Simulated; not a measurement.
What DFT gives for Cs2NaYF6

```
CELL_PARAMETERS angstrom
0.00000 4.50462 4.50462
4.50462 0.00000 4.50462
4.50462 4.50462 0.00000
ATOMIC_POSITIONS crystal
F 0.75000 0.25000 0.25000
F 0.25000 0.75000 0.25000
F 0.25000 0.75000 0.75000
F 0.75000 0.25000 0.75000
F 0.25000 0.25000 0.75000
F 0.75000 0.75000 0.25000
Y 0.00000 0.00000 0.00000
Cs 0.25000 0.25000 0.25000
Cs 0.75000 0.75000 0.75000
Na 0.50000 0.50000 0.50000
```

Method: PBEsol, no spin polarisation; PAW, plane waves to 420 eV, 5×5×5 Γ-centred mesh, cold occupations (width 0.1656 eV), atoms fixed.

Stress: The pressure is -2.8 GPa (compression positive), so with the atoms held at these fractions the cell would first shrink; the forces are large, so a full relaxation may end otherwise.
Electronic structure: The gap is 6.95 eV, direct at the points sampled.
Formation energy: -3.31 eV an atom against the elements' usual phases (free molecules for gases, crystals otherwise, with no correction for O₂ or N₂), so it is bound against them; other compounds may still compete. Relaxing would lower it.
Band edges: Within 0.7 eV of the edges, the states project mainly on F p (95 %) below the gap and on Y d (54 %) and Cs s (21 %) above it.

Origin: a database entry at a rescaled volume. 

Cost: the run behind this (10 atoms in its input) needed 1.8 min (wall time) on one thread (processor not recorded). The program was a development build.
